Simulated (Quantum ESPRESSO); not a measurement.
# BaO2: equation of state with PBEsol

The system is BaO2.

```xyz
3
Lattice="1.9377 -3.9605 0.0000 1.9377 3.9605 0.0000 0.0000 0.0000 3.6637" Properties=species:S:1:pos:R:3 pbc="T T T"
Ba    0.0000    0.0000    0.0000
O     1.9377   -0.7616    1.8319
O     1.9377    0.7616    1.8319
```

The cell comes from a database or a generator and needn't be the stable form of this composition.

```yaml
Program: Quantum ESPRESSO 7.5
Task: equation of state
Functional: PBEsol
Potentials_or_basis: GBRV 1.5 PBEsol
Cutoff: 612 eV
Density_cutoff: 4898 eV
k_mesh: 8 × 8 × 7
Occupations: fermi-dirac, width 0.05 eV
Spin: no spin polarisation
```

```
Equilibrium volume                        : 17.67 Å³/atom (rough: see the caveat)
Bulk modulus at fixed shape and positions : 80 GPa (rough)
```

Energy against volume, from the lowest point:
| volume (Å³/atom) | energy (meV/atom) |
| --- | --- |
| 17.620 | 0.00 |
| 17.994 | 1.40 |
| 18.369 | 6.40 |
| 18.744 | 14.60 |
| 19.119 | 25.64 |
| 19.494 | 39.22 |
| 19.869 | 55.04 |

All runs of the series together: 2.1 min on 2 threads of Intel(R) Xeon(R) 6975P-C (Granite Rapids), with other jobs on the host.

Caveat: the minimum lies near or beyond the end of the volumes run; the cell was scaled at fixed shape and fractional positions, which overstates the stiffness of a crystal with free parameters, most of all of layers and chains. The run has no spin-orbit coupling, so splittings on Ba are missing.
